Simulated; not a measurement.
# MgTe under changes of volume

One of the cells (26.386 Å³/atom); the others are scaled copies at fixed shape and fractional positions:

```xyz
4
Lattice="4.2143 0.0000 0.0000 -2.1071 3.6497 0.0000 0.0000 0.0000 6.8621" Properties=species:S:1:pos:R:3 pbc="T T T"
Te    2.1071    1.2166    5.1466
Te    0.0000    2.4331    1.7155
Mg    0.0000    0.0000    0.0000
Mg    0.0000    0.0000    3.4311
```

The cell comes from a database or a generator and needn't be the stable form of this composition.

| Quantity | Value |
| --- | --- |
| Program | unnamed code |
| Functional | PBE |
| Potentials or basis | built-in PAW |
| Cutoff | 420 eV (not typed: the program's choice for these potentials) |
| k mesh | 7 × 7 × 4 |
| Occupations | fermi-dirac, width 0.05 eV |
| Spin | no spin polarisation |

```tsv
volume (Å³/atom)	energy over the lowest point (meV/atom)	pressure (GPa)	gap on the mesh (eV)
24.803	?	?	?
25.331	10.68	2.7	1.07
25.859	3.69	1.6	1.07
26.386	0.25	0.5	1.07
26.914	0.00	-0.4	1.06
27.442	2.64	-1.2	1.06
27.969	7.88	-2.0	1.05
```

Question: What does the run at 24.803 Å³/atom give?

Answer: Energy over the lowest point 21.61 meV/atom; pressure 4.0 GPa; gap on the mesh 1.07 eV.

Worked out: A Birch-Murnaghan fit of order 3 (a polynomial in V^(-2/3)) to the other rows has its minimum at 26.69 Å³/atom with B0 = V·E''(V) = 46 GPa and B' = 4.2 at fixed shape and positions, which overstates the stiffness. It gives 21.60 meV/atom at 24.803 Å³/atom, against the run's 21.61, and -dE/dV = 4.0 GPa, against 4.0. A straight line through the other rows of the gap, of slope -0.201 eV per unit of ln V, extrapolates to 1.08 eV, against the run's 1.07.

Energies are extrapolated to zero smearing.

Caveats: odd divisions of the mesh miss points on the zone boundary, where band edges often lie, so the gap on the mesh can be too wide; spin-orbit coupling is left out, which moves the levels of the heavy elements.

A mesh can miss the band edges.

Time and hardware: 7 timed runs behind this (PBE single point; inputs of 4 atoms) took 1.5 to 2.3 s of wall time each (median 1.6 s), on 2 threads of AMD EPYC 7B13 (Zen 3). Launch command: `dft run input.yaml --threads 2 --pin off --max-ram 5120MiB --backend cpu --events-out ev --progress --plain --runs-dir out`. The hosts were shared, and the program was a development build.
